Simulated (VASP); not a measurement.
A run of VASP 6.6.1 is set up as follows.

The input INCAR:

```
PREC     = Accurate       # precision mode
ENCUT    = 520            # plane-wave cutoff, eV
EDIFF    = 1E-6           # SCF threshold, eV
ISMEAR   = -1             # smearing method
SIGMA    = 0.05           # smearing width, eV
LREAL    = False          # projectors in reciprocal space
LASPH    = True           # aspherical terms in the spheres
NELM     = 60             # most SCF steps
ALGO     = Normal         # electronic algorithm
ISIF     = 2              # what is computed and relaxed
LWAVE    = False          # write WAVECAR
LCHARG   = False          # write CHGCAR
METAGGA  = R2SCAN         # meta-GGA
LMIXTAU  = True         
NBANDS   = 43             # bands
```

The input KPOINTS:

```
Automatic mesh
0
Gamma
  5 5 3
```

POSCAR

```
SiF4
1.0
   -2.7050000000      2.7050000000      2.7050000000
    2.7050000000     -2.7050000000      2.7050000000
    5.4100000000      5.4100000000      0.0000000000
Si F
2 8
Direct
    0.9240857800      0.0007342500      0.9763758400
    0.4240857800      0.5007342500      0.4763758400
    0.1909785500      0.1718164400      0.1779060400
    0.6909785500      0.6718164400      0.6779060400
    0.6749785500      0.9998164400      0.0059060400
    0.1749785500      0.4998164400      0.5059060400
    0.6909785500      0.6718164400      0.3339060400
    0.1909785500      0.1718164400      0.8339060400
    0.0189785500      0.6558164400      0.0059060400
    0.5189785500      0.1558164400      0.5059060400
```

Contents of KPOINTS_OPT:

```
path GXSRAZGYX1A1TY,ZT
10
line-mode
reciprocal
 0.0000000000  0.0000000000  0.0000000000  G
 0.3750000000  0.3750000000  0.0000000000  X

 0.3750000000  0.3750000000  0.0000000000  X
 0.0000000000  0.5000000000  0.0000000000  S

 0.0000000000  0.5000000000  0.0000000000  S
 0.0000000000  0.5000000000  0.5000000000  R

 0.0000000000  0.5000000000  0.5000000000  R
 0.3750000000  0.3750000000  0.5000000000  A

 0.3750000000  0.3750000000  0.5000000000  A
 0.0000000000  0.0000000000  0.5000000000  Z

 0.0000000000  0.0000000000  0.5000000000  Z
 0.0000000000  0.0000000000  0.0000000000  G

 0.0000000000  0.0000000000  0.0000000000  G
-0.5000000000  0.5000000000  0.0000000000  Y

-0.5000000000  0.5000000000  0.0000000000  Y
-0.3750000000  0.6250000000  0.0000000000  X1

-0.3750000000  0.6250000000  0.0000000000  X1
-0.3750000000  0.6250000000  0.5000000000  A1

-0.3750000000  0.6250000000  0.5000000000  A1
-0.5000000000  0.5000000000  0.5000000000  T

-0.5000000000  0.5000000000  0.5000000000  T
-0.5000000000  0.5000000000  0.0000000000  Y

 0.0000000000  0.0000000000  0.5000000000  Z
-0.5000000000  0.5000000000  0.5000000000  T
```

Potentials or basis: VASP PAW PBE potentials, release 64 (Si, F).

Run with:

```bash
$ cat potpaw_PBE.64/Si/POTCAR potpaw_PBE.64/F/POTCAR > POTCAR
$ mpirun -np 1 vasp_std > vasp.out
```

**Question.** Predict the largest force.

**Answer.** 47.149 eV/Å.

**Question.** Predict the pressure.

**Answer.** 16.1 GPa.

**Question.** What does it give for the band gap on the k mesh?

**Answer.** 5.43 eV.

**Question.** What does it give for the band gap along the path?

**Answer.** 5.43 eV.

Levels at the corners of the path, in eV from the valence-band top:
| point | band 29 | band 30 | band 31 | band 32 | band 33 | band 34 | band 35 | band 36 |
| --- | --- | --- | --- | --- | --- | --- | --- | --- |
| Γ | -0.30 | -0.26 | -0.20 | -0.07 | 5.43 | 7.46 | 9.37 | 11.01 |
| X | -0.31 | -0.28 | -0.21 | -0.05 | 7.06 | 7.76 | 9.74 | 10.26 |
| X | -0.31 | -0.28 | -0.21 | -0.05 | 7.06 | 7.76 | 9.74 | 10.26 |
| S | -0.29 | -0.29 | -0.14 | -0.14 | 7.25 | 7.25 | 9.95 | 9.95 |
| S | -0.29 | -0.29 | -0.14 | -0.14 | 7.25 | 7.25 | 9.95 | 9.95 |
| R | -0.32 | -0.26 | -0.23 | -0.05 | 7.14 | 7.62 | 9.33 | 9.89 |
| R | -0.32 | -0.26 | -0.23 | -0.05 | 7.14 | 7.62 | 9.33 | 9.89 |
| A | -0.31 | -0.27 | -0.19 | -0.07 | 7.23 | 7.64 | 9.67 | 10.30 |
| A | -0.31 | -0.27 | -0.19 | -0.07 | 7.23 | 7.64 | 9.67 | 10.30 |
| Z | -0.29 | -0.29 | -0.13 | -0.13 | 6.27 | 6.27 | 10.43 | 10.43 |
| Z | -0.29 | -0.29 | -0.13 | -0.13 | 6.27 | 6.27 | 10.43 | 10.43 |
| Γ | -0.30 | -0.26 | -0.20 | -0.07 | 5.43 | 7.46 | 9.37 | 11.01 |
| Γ | -0.30 | -0.26 | -0.20 | -0.07 | 5.43 | 7.46 | 9.37 | 11.01 |
| Y | -0.32 | -0.29 | -0.23 | 0.00 | 6.94 | 8.18 | 9.53 | 10.10 |
| Y | -0.32 | -0.29 | -0.23 | 0.00 | 6.94 | 8.18 | 9.53 | 10.10 |
| X1 | -0.31 | -0.28 | -0.21 | -0.05 | 7.06 | 7.76 | 9.74 | 10.26 |
| X1 | -0.31 | -0.28 | -0.21 | -0.05 | 7.06 | 7.76 | 9.74 | 10.26 |
| A1 | -0.31 | -0.27 | -0.19 | -0.07 | 7.23 | 7.64 | 9.67 | 10.30 |
| A1 | -0.31 | -0.27 | -0.19 | -0.07 | 7.23 | 7.64 | 9.67 | 10.30 |
| T | -0.30 | -0.30 | -0.11 | -0.11 | 7.45 | 7.45 | 10.08 | 10.08 |
| T | -0.30 | -0.30 | -0.11 | -0.11 | 7.45 | 7.45 | 10.08 | 10.08 |
| Y | -0.32 | -0.29 | -0.23 | 0.00 | 6.94 | 8.18 | 9.53 | 10.10 |
| Z | -0.29 | -0.29 | -0.13 | -0.13 | 6.27 | 6.27 | 10.43 | 10.43 |
| T | -0.30 | -0.30 | -0.11 | -0.11 | 7.45 | 7.45 | 10.08 | 10.08 |

Caveat: the PAW data sets were made with another functional, which shifts forces and pressure a little.

Timing: the r2SCAN band structure behind this (10 atoms in its input) took 19 min on one MPI rank of Intel Xeon Platinum 8488C (Sapphire Rapids). The host was shared with other jobs, which can slow a run.
